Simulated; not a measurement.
Band table of TaS2

```
Ta S
1.0
     1.65298   -2.86316    0.00000
     1.65298    2.86316    0.00000
     0.00000    0.00000   23.48460
Ta S
2 4
Direct
  0.91782 0.08218 0.25000
  0.08218 0.91782 0.75000
  0.74882 0.25118 0.68405
  0.74882 0.25118 0.81595
  0.25118 0.74882 0.31595
  0.25118 0.74882 0.18405
```

Atom numbers follow the list: Ta1, Ta2, S3, S4, S5, S6.

The cell is the one relaxed in the Materials Project (mp-1217915), not relaxed further here; entries there can be hypothetical. The listed cell was then made from it by scaling, straining or moving an atom.

Spin–orbit coupling is left out, though it moves levels of the heavy atoms by tenths of an eV or more.

Computed with DFT, LDA, all-electron LAPW, scalar-relativistic.

Settings: a Γ-centred 11×11×2 k mesh, Fermi–Dirac smearing of 0.03 eV, basis error target 1 meV/atom, no spin polarisation.

Path points, in fractions of the reciprocal vectors: Γ (0.000, 0.000, 0.000), Y (-0.500, 0.500, 0.000), C0 (-0.333, 0.667, 0.000), Σ0 (0.333, 0.333, 0.000), Z (0.000, 0.000, 0.500), A0 (0.333, 0.333, 0.500), E0 (-0.333, 0.667, 0.500), T (-0.500, 0.500, 0.500). Levels in eV from the Fermi level; bands 41 to 84, counted from the lowest band of the run. The gap is zero.

```
# k(1/Å) point b41 b42 b43 b44 b45 b46 b47 b48 b49 b50 b51 b52 b53 b54 b55 b56 b57 b58 b59 b60 b61 b62 b63 b64 b65 b66 b67 b68 b69 b70 b71 b72 b73 b74 b75 b76 b77 b78 b79 b80 b81 b82 b83 b84
0.000 Γ -19.68 -19.68 -19.65 -19.65 -19.65 -19.65 -19.65 -19.65 -19.65 -19.65 -19.64 -19.64 -19.64 -19.64 -14.01 -14.01 -12.36 -12.36 -5.59 -5.59 -2.42 -2.42 -2.42 -2.42 -1.47 -1.47 -1.23 -1.23 -1.23 -1.23 1.05 1.05 3.36 3.36 3.36 3.36 3.51 3.51 3.51 3.51 4.68 4.75 5.61 5.73
0.219 - -19.68 -19.68 -19.65 -19.65 -19.65 -19.65 -19.65 -19.65 -19.65 -19.65 -19.64 -19.64 -19.64 -19.64 -13.86 -13.86 -12.32 -12.32 -5.41 -5.41 -2.84 -2.84 -2.28 -2.28 -2.03 -2.03 -1.46 -1.46 -0.97 -0.96 0.90 0.91 3.24 3.26 3.29 3.29 3.41 3.41 3.67 3.67 5.29 5.42 5.80 6.08
0.439 - -19.67 -19.67 -19.65 -19.65 -19.65 -19.65 -19.64 -19.64 -19.64 -19.64 -19.64 -19.64 -19.64 -19.64 -13.46 -13.46 -12.20 -12.20 -4.97 -4.97 -3.69 -3.69 -2.81 -2.80 -1.96 -1.96 -1.93 -1.93 -1.02 -1.02 0.38 0.38 3.08 3.09 3.25 3.25 3.47 3.48 4.34 4.34 6.12 6.31 6.60 7.26
0.658 - -19.67 -19.67 -19.66 -19.66 -19.65 -19.65 -19.64 -19.64 -19.64 -19.64 -19.64 -19.64 -19.64 -19.64 -12.91 -12.91 -12.05 -12.05 -4.94 -4.94 -4.04 -4.04 -3.58 -3.58 -2.44 -2.44 -1.53 -1.53 -1.25 -1.25 -0.24 -0.24 3.28 3.28 3.33 3.34 3.99 3.99 4.96 4.96 6.68 6.95 7.04 7.58
0.878 - -19.66 -19.66 -19.66 -19.66 -19.65 -19.65 -19.64 -19.64 -19.64 -19.64 -19.64 -19.64 -19.64 -19.64 -12.41 -12.41 -11.91 -11.91 -5.52 -5.52 -4.16 -4.16 -3.81 -3.81 -2.77 -2.77 -1.40 -1.40 -1.23 -1.23 -0.36 -0.36 3.54 3.54 3.76 3.77 4.39 4.40 5.33 5.33 6.12 6.13 7.65 7.68
1.097 Y -19.67 -19.67 -19.66 -19.66 -19.65 -19.65 -19.65 -19.65 -19.64 -19.64 -19.64 -19.64 -19.64 -19.64 -12.19 -12.19 -11.85 -11.85 -5.76 -5.76 -4.38 -4.38 -3.77 -3.77 -2.89 -2.89 -1.45 -1.45 -1.13 -1.13 -0.22 -0.22 3.72 3.72 4.10 4.10 4.50 4.50 5.37 5.38 5.44 5.44 7.89 7.93
1.224 - -19.67 -19.67 -19.66 -19.66 -19.65 -19.65 -19.65 -19.65 -19.64 -19.64 -19.64 -19.64 -19.64 -19.64 -12.17 -12.17 -11.84 -11.84 -5.70 -5.70 -4.44 -4.44 -3.75 -3.75 -2.89 -2.89 -1.45 -1.45 -1.43 -1.43 -0.09 -0.09 3.66 3.66 4.13 4.13 4.64 4.64 5.25 5.25 5.51 5.52 8.18 8.19
1.351 - -19.67 -19.67 -19.66 -19.66 -19.65 -19.65 -19.65 -19.65 -19.64 -19.64 -19.64 -19.64 -19.64 -19.64 -12.11 -12.11 -11.81 -11.81 -5.51 -5.51 -4.59 -4.59 -3.71 -3.71 -2.86 -2.86 -2.06 -2.06 -1.46 -1.46 0.12 0.12 3.42 3.42 4.28 4.28 4.84 4.84 5.04 5.04 5.86 5.86 8.59 8.68
1.477 - -19.67 -19.67 -19.66 -19.66 -19.65 -19.65 -19.64 -19.64 -19.64 -19.64 -19.64 -19.64 -19.64 -19.64 -12.04 -12.04 -11.78 -11.78 -5.23 -5.23 -4.79 -4.79 -3.67 -3.67 -2.80 -2.80 -2.74 -2.74 -1.52 -1.52 0.34 0.34 3.03 3.03 4.51 4.51 4.54 4.54 5.50 5.50 6.29 6.30 8.52 8.52
1.604 - -19.67 -19.67 -19.66 -19.66 -19.65 -19.65 -19.64 -19.64 -19.64 -19.64 -19.64 -19.64 -19.64 -19.64 -11.97 -11.97 -11.75 -11.75 -4.95 -4.95 -4.89 -4.89 -3.72 -3.72 -3.27 -3.27 -2.71 -2.71 -1.61 -1.61 0.59 0.59 2.62 2.62 4.36 4.36 4.76 4.76 5.91 5.91 6.75 6.76 7.79 7.79
1.731 C0 -19.67 -19.67 -19.66 -19.66 -19.65 -19.65 -19.64 -19.64 -19.64 -19.64 -19.64 -19.64 -19.64 -19.64 -11.93 -11.93 -11.73 -11.73 -5.01 -5.01 -4.69 -4.69 -3.88 -3.88 -3.39 -3.39 -2.66 -2.66 -1.66 -1.66 0.73 0.73 2.41 2.41 4.31 4.31 4.89 4.89 6.06 6.06 7.11 7.11 7.28 7.29
1.984 - -19.67 -19.67 -19.66 -19.66 -19.65 -19.65 -19.64 -19.64 -19.64 -19.64 -19.64 -19.64 -19.64 -19.64 -12.04 -12.04 -11.78 -11.78 -5.23 -5.23 -4.79 -4.79 -3.67 -3.67 -2.80 -2.80 -2.74 -2.74 -1.52 -1.52 0.34 0.34 3.03 3.03 4.51 4.51 4.54 4.54 5.50 5.51 6.30 6.30 8.52 8.52
2.238 - -19.67 -19.67 -19.66 -19.66 -19.65 -19.65 -19.65 -19.65 -19.64 -19.64 -19.64 -19.64 -19.64 -19.64 -12.17 -12.17 -11.84 -11.84 -5.70 -5.70 -4.44 -4.44 -3.75 -3.75 -2.89 -2.89 -1.45 -1.45 -1.43 -1.43 -0.09 -0.09 3.66 3.66 4.13 4.13 4.64 4.64 5.25 5.25 5.51 5.51 8.20 8.21
2.491 - -19.67 -19.67 -19.66 -19.66 -19.65 -19.65 -19.65 -19.65 -19.64 -19.64 -19.64 -19.64 -19.64 -19.64 -12.17 -12.17 -11.84 -11.84 -5.70 -5.70 -4.44 -4.44 -3.75 -3.75 -2.89 -2.89 -1.45 -1.45 -1.43 -1.43 -0.09 -0.09 3.66 3.66 4.13 4.13 4.64 4.64 5.25 5.25 5.51 5.51 8.20 8.21
2.744 - -19.67 -19.67 -19.66 -19.66 -19.65 -19.65 -19.64 -19.64 -19.64 -19.64 -19.64 -19.64 -19.64 -19.64 -12.04 -12.04 -11.78 -11.78 -5.23 -5.23 -4.79 -4.79 -3.67 -3.67 -2.80 -2.80 -2.74 -2.74 -1.52 -1.52 0.34 0.34 3.03 3.03 4.51 4.51 4.54 4.54 5.50 5.51 6.30 6.30 8.52 8.52
2.998 Σ0 -19.67 -19.67 -19.66 -19.66 -19.65 -19.65 -19.64 -19.64 -19.64 -19.64 -19.64 -19.64 -19.64 -19.64 -11.93 -11.93 -11.73 -11.73 -5.01 -5.01 -4.69 -4.69 -3.88 -3.88 -3.39 -3.39 -2.66 -2.66 -1.66 -1.66 0.73 0.73 2.41 2.41 4.31 4.31 4.89 4.89 6.06 6.06 7.11 7.11 7.28 7.29
3.251 - -19.67 -19.67 -19.66 -19.66 -19.65 -19.65 -19.64 -19.64 -19.64 -19.64 -19.64 -19.64 -19.64 -19.64 -12.11 -12.11 -11.80 -11.80 -5.02 -5.02 -4.72 -4.72 -3.60 -3.60 -3.02 -3.02 -2.82 -2.82 -1.43 -1.43 0.26 0.26 3.05 3.05 4.26 4.26 4.31 4.31 5.77 5.77 7.08 7.09 8.02 8.03
3.505 - -19.66 -19.66 -19.66 -19.66 -19.65 -19.65 -19.64 -19.64 -19.64 -19.64 -19.64 -19.64 -19.64 -19.64 -12.64 -12.64 -11.96 -11.96 -4.87 -4.87 -3.93 -3.93 -3.90 -3.90 -2.91 -2.91 -2.17 -2.17 -1.04 -1.04 -0.10 -0.10 3.00 3.00 3.79 3.79 3.91 3.92 5.44 5.45 7.28 7.54 7.67 7.90
3.758 - -19.67 -19.67 -19.66 -19.66 -19.65 -19.65 -19.64 -19.64 -19.64 -19.64 -19.64 -19.64 -19.64 -19.64 -13.30 -13.30 -12.15 -12.15 -4.79 -4.79 -3.92 -3.92 -2.90 -2.90 -2.46 -2.46 -1.92 -1.92 -0.85 -0.85 0.22 0.22 2.88 2.89 3.40 3.40 3.42 3.42 4.71 4.71 6.41 6.54 7.04 7.56
4.011 - -19.68 -19.68 -19.65 -19.65 -19.65 -19.65 -19.65 -19.65 -19.65 -19.65 -19.64 -19.64 -19.64 -19.64 -13.81 -13.81 -12.30 -12.30 -5.35 -5.35 -2.95 -2.95 -2.24 -2.24 -2.13 -2.12 -1.58 -1.58 -0.91 -0.91 0.85 0.85 3.19 3.20 3.26 3.27 3.38 3.38 3.78 3.78 5.45 5.62 5.86 6.21
4.265 Γ -19.68 -19.68 -19.65 -19.65 -19.65 -19.65 -19.65 -19.65 -19.65 -19.65 -19.64 -19.64 -19.64 -19.64 -14.01 -14.01 -12.36 -12.36 -5.59 -5.59 -2.42 -2.42 -2.42 -2.42 -1.47 -1.47 -1.23 -1.23 -1.23 -1.23 1.05 1.05 3.36 3.36 3.36 3.36 3.51 3.51 3.51 3.51 4.68 4.75 5.61 5.73
4.292 - -19.68 -19.68 -19.65 -19.65 -19.65 -19.65 -19.65 -19.65 -19.65 -19.65 -19.64 -19.64 -19.64 -19.64 -14.01 -14.01 -12.36 -12.36 -5.59 -5.59 -2.42 -2.42 -2.42 -2.42 -1.47 -1.47 -1.23 -1.23 -1.23 -1.23 1.05 1.05 3.36 3.36 3.36 3.36 3.51 3.51 3.51 3.51 4.69 4.75 5.62 5.73
4.318 - -19.68 -19.68 -19.65 -19.65 -19.65 -19.65 -19.65 -19.65 -19.65 -19.65 -19.64 -19.64 -19.64 -19.64 -14.01 -14.01 -12.36 -12.36 -5.59 -5.59 -2.42 -2.42 -2.42 -2.42 -1.47 -1.47 -1.23 -1.23 -1.23 -1.23 1.05 1.05 3.36 3.36 3.36 3.36 3.51 3.51 3.51 3.51 4.69 4.74 5.62 5.72
4.345 - -19.68 -19.68 -19.65 -19.65 -19.65 -19.65 -19.65 -19.65 -19.65 -19.65 -19.64 -19.64 -19.64 -19.64 -14.01 -14.01 -12.36 -12.36 -5.59 -5.59 -2.42 -2.42 -2.42 -2.42 -1.47 -1.47 -1.23 -1.23 -1.23 -1.23 1.05 1.05 3.36 3.36 3.36 3.36 3.51 3.51 3.51 3.51 4.70 4.73 5.64 5.71
4.372 - -19.68 -19.68 -19.65 -19.65 -19.65 -19.65 -19.65 -19.65 -19.65 -19.65 -19.64 -19.64 -19.64 -19.64 -14.01 -14.01 -12.36 -12.36 -5.59 -5.59 -2.42 -2.42 -2.42 -2.42 -1.47 -1.47 -1.23 -1.23 -1.23 -1.23 1.05 1.05 3.36 3.36 3.36 3.36 3.51 3.51 3.51 3.51 4.70 4.72 5.66 5.69
4.399 Z -19.68 -19.68 -19.65 -19.65 -19.65 -19.65 -19.65 -19.65 -19.65 -19.65 -19.64 -19.64 -19.64 -19.64 -14.01 -14.01 -12.36 -12.36 -5.59 -5.59 -2.42 -2.42 -2.42 -2.42 -1.47 -1.47 -1.23 -1.23 -1.23 -1.23 1.05 1.05 3.36 3.36 3.36 3.36 3.51 3.51 3.51 3.51 4.71 4.71 5.67 5.67
4.652 - -19.68 -19.68 -19.65 -19.65 -19.65 -19.65 -19.65 -19.65 -19.65 -19.65 -19.64 -19.64 -19.64 -19.64 -13.81 -13.81 -12.30 -12.30 -5.35 -5.35 -2.95 -2.95 -2.24 -2.24 -2.13 -2.13 -1.58 -1.58 -0.91 -0.91 0.85 0.85 3.20 3.20 3.26 3.26 3.38 3.38 3.78 3.78 5.51 5.51 6.05 6.05
4.905 - -19.67 -19.67 -19.66 -19.66 -19.65 -19.65 -19.64 -19.64 -19.64 -19.64 -19.64 -19.64 -19.64 -19.64 -13.30 -13.30 -12.15 -12.15 -4.79 -4.79 -3.92 -3.92 -2.90 -2.90 -2.46 -2.46 -1.92 -1.92 -0.85 -0.85 0.22 0.22 2.89 2.89 3.40 3.40 3.42 3.42 4.71 4.71 6.46 6.46 7.25 7.25
5.159 - -19.66 -19.66 -19.66 -19.66 -19.65 -19.65 -19.64 -19.64 -19.64 -19.64 -19.64 -19.64 -19.64 -19.64 -12.64 -12.64 -11.96 -11.96 -4.87 -4.87 -3.93 -3.93 -3.90 -3.90 -2.91 -2.91 -2.17 -2.17 -1.04 -1.04 -0.10 -0.10 3.00 3.00 3.79 3.79 3.91 3.91 5.45 5.45 7.37 7.37 7.84 7.84
5.412 - -19.67 -19.67 -19.66 -19.66 -19.65 -19.65 -19.64 -19.64 -19.64 -19.64 -19.64 -19.64 -19.64 -19.64 -12.11 -12.11 -11.80 -11.80 -5.02 -5.02 -4.72 -4.72 -3.60 -3.60 -3.02 -3.02 -2.82 -2.82 -1.43 -1.43 0.26 0.26 3.05 3.05 4.26 4.26 4.31 4.31 5.77 5.77 7.08 7.08 8.02 8.02
5.666 A0 -19.67 -19.67 -19.66 -19.66 -19.65 -19.65 -19.64 -19.64 -19.64 -19.64 -19.64 -19.64 -19.64 -19.64 -11.93 -11.93 -11.73 -11.73 -5.01 -5.01 -4.69 -4.69 -3.88 -3.88 -3.39 -3.39 -2.66 -2.66 -1.66 -1.66 0.73 0.73 2.41 2.41 4.31 4.31 4.89 4.89 6.06 6.06 7.11 7.11 7.28 7.28
5.919 - -19.67 -19.67 -19.66 -19.66 -19.65 -19.65 -19.64 -19.64 -19.64 -19.64 -19.64 -19.64 -19.64 -19.64 -12.04 -12.04 -11.78 -11.78 -5.23 -5.23 -4.79 -4.79 -3.67 -3.67 -2.80 -2.80 -2.74 -2.74 -1.52 -1.52 0.34 0.34 3.03 3.03 4.51 4.51 4.54 4.54 5.50 5.50 6.30 6.30 8.52 8.52
6.172 - -19.67 -19.67 -19.66 -19.66 -19.65 -19.65 -19.65 -19.65 -19.64 -19.64 -19.64 -19.64 -19.64 -19.64 -12.17 -12.17 -11.84 -11.84 -5.70 -5.70 -4.44 -4.44 -3.75 -3.75 -2.89 -2.89 -1.45 -1.45 -1.43 -1.43 -0.09 -0.09 3.66 3.66 4.13 4.13 4.64 4.64 5.25 5.25 5.51 5.51 8.18 8.18
6.426 - -19.67 -19.67 -19.66 -19.66 -19.65 -19.65 -19.65 -19.65 -19.64 -19.64 -19.64 -19.64 -19.64 -19.64 -12.17 -12.17 -11.84 -11.84 -5.70 -5.70 -4.44 -4.44 -3.75 -3.75 -2.89 -2.89 -1.45 -1.45 -1.43 -1.43 -0.09 -0.09 3.66 3.66 4.13 4.13 4.64 4.64 5.25 5.25 5.51 5.51 8.18 8.18
6.679 - -19.67 -19.67 -19.66 -19.66 -19.65 -19.65 -19.64 -19.64 -19.64 -19.64 -19.64 -19.64 -19.64 -19.64 -12.04 -12.04 -11.78 -11.78 -5.23 -5.23 -4.79 -4.79 -3.67 -3.67 -2.80 -2.80 -2.74 -2.74 -1.52 -1.52 0.34 0.34 3.03 3.03 4.51 4.51 4.54 4.54 5.50 5.50 6.30 6.30 8.52 8.52
6.933 E0 -19.67 -19.67 -19.66 -19.66 -19.65 -19.65 -19.64 -19.64 -19.64 -19.64 -19.64 -19.64 -19.64 -19.64 -11.93 -11.93 -11.73 -11.73 -5.01 -5.01 -4.69 -4.69 -3.88 -3.88 -3.39 -3.39 -2.66 -2.66 -1.66 -1.66 0.73 0.73 2.41 2.41 4.31 4.31 4.89 4.89 6.06 6.06 7.11 7.11 7.28 7.28
7.059 - -19.67 -19.67 -19.66 -19.66 -19.65 -19.65 -19.64 -19.64 -19.64 -19.64 -19.64 -19.64 -19.64 -19.64 -11.97 -11.97 -11.75 -11.75 -4.95 -4.95 -4.89 -4.89 -3.72 -3.72 -3.27 -3.27 -2.71 -2.71 -1.61 -1.61 0.59 0.59 2.62 2.62 4.36 4.36 4.76 4.76 5.91 5.91 6.75 6.75 7.79 7.79
7.186 - -19.67 -19.67 -19.66 -19.66 -19.65 -19.65 -19.64 -19.64 -19.64 -19.64 -19.64 -19.64 -19.64 -19.64 -12.04 -12.04 -11.78 -11.78 -5.23 -5.23 -4.79 -4.79 -3.67 -3.67 -2.80 -2.80 -2.74 -2.74 -1.52 -1.52 0.34 0.34 3.03 3.03 4.51 4.51 4.54 4.54 5.50 5.50 6.30 6.30 8.52 8.52
7.313 - -19.67 -19.67 -19.66 -19.66 -19.65 -19.65 -19.65 -19.65 -19.64 -19.64 -19.64 -19.64 -19.64 -19.64 -12.11 -12.11 -11.81 -11.81 -5.51 -5.51 -4.59 -4.59 -3.71 -3.71 -2.86 -2.86 -2.06 -2.06 -1.46 -1.46 0.12 0.12 3.42 3.42 4.28 4.28 4.84 4.84 5.04 5.04 5.86 5.86 8.63 8.63
7.439 - -19.67 -19.67 -19.66 -19.66 -19.65 -19.65 -19.65 -19.65 -19.64 -19.64 -19.64 -19.64 -19.64 -19.64 -12.17 -12.17 -11.84 -11.84 -5.70 -5.70 -4.44 -4.44 -3.75 -3.75 -2.89 -2.89 -1.45 -1.45 -1.43 -1.43 -0.09 -0.09 3.66 3.66 4.13 4.13 4.64 4.64 5.25 5.25 5.51 5.51 8.20 8.20
7.566 T -19.67 -19.67 -19.66 -19.66 -19.65 -19.65 -19.65 -19.65 -19.64 -19.64 -19.64 -19.64 -19.64 -19.64 -12.19 -12.19 -11.85 -11.85 -5.76 -5.76 -4.38 -4.38 -3.77 -3.77 -2.89 -2.89 -1.45 -1.45 -1.13 -1.13 -0.22 -0.22 3.72 3.72 4.10 4.10 4.50 4.50 5.38 5.38 5.44 5.44 7.91 7.91
```

Run time: the run behind this (6 atoms in its input) needed 3.5 min on 2 threads of Arm Neoverse V2, with a peak memory of 1.7 GiB. Launch command: `dft run input.yaml --threads 2 --pin off --max-ram 8192MiB --backend cpu --events-out ev --progress --plain --runs-dir out`. The host was shared with other jobs. The program was a development build.
